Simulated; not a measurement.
# SiTe2: the effect of functional

Crystal: SiTe2.

```xyz
3
Lattice="3.7750 0.0000 0.0000 -1.8875 3.2692 0.0000 0.0000 0.0000 7.0316" Properties=species:S:1:pos:R:3 pbc="T T T"
Te    1.8875    1.0897    1.5933
Te    0.0000    2.1795    5.4383
Si    0.0000    0.0000    0.0000
```

The cell comes from a database or a generator and needn't be the stable form of this composition.

The cell isn't the ideal one: volume scaled by 0.98.

Alike in all runs:

```yaml
Program: an electronic-structure code
Task: single point
Potentials_or_basis: built-in PAW
k_mesh: 8 × 8 × 4
Occupations: fermi-dirac, width 0.05 eV
Spin: no spin polarisation
```

```tsv
functional	cutoff	pressure (GPa)	largest force (eV/Å)
LDA	420 eV (not typed: the program's choice for these potentials)	-1.5	0.16
PBEsol	420 eV (not typed: the program's choice for these potentials)	-0.5	0.24
r2SCAN	500 eV (not typed: the program's choice for these potentials)	?	?
```

**Question.** What does the run with functional r2SCAN give?

**Answer.** Pressure 1.2 GPa; largest force 0.23 eV/Å.

Caveats: the PAW data sets come from PBE, with cores solved anew for the run's functional, which leaves a small shift of forces and pressure; this functional lacks dispersion, which binds the layers, so the pressure and a relaxed spacing across them are unreliable (some runs).

Runs at the PBE level aren't shown here.

Wall time of the runs with 3 atoms in the input: PBEsol single point, 3.2 s; LDA single point, 3.3 s; r2SCAN single point, 5.8 s. They ran on one thread of Intel Xeon at 2.3 GHz. Launch command: `dft run input.yaml --threads 1 --pin off --max-ram 3584MiB --backend cpu --events-out ev --progress --plain --runs-dir out`. Each time covers all that its run computed. The hosts were shared with other jobs. The program was a development build.
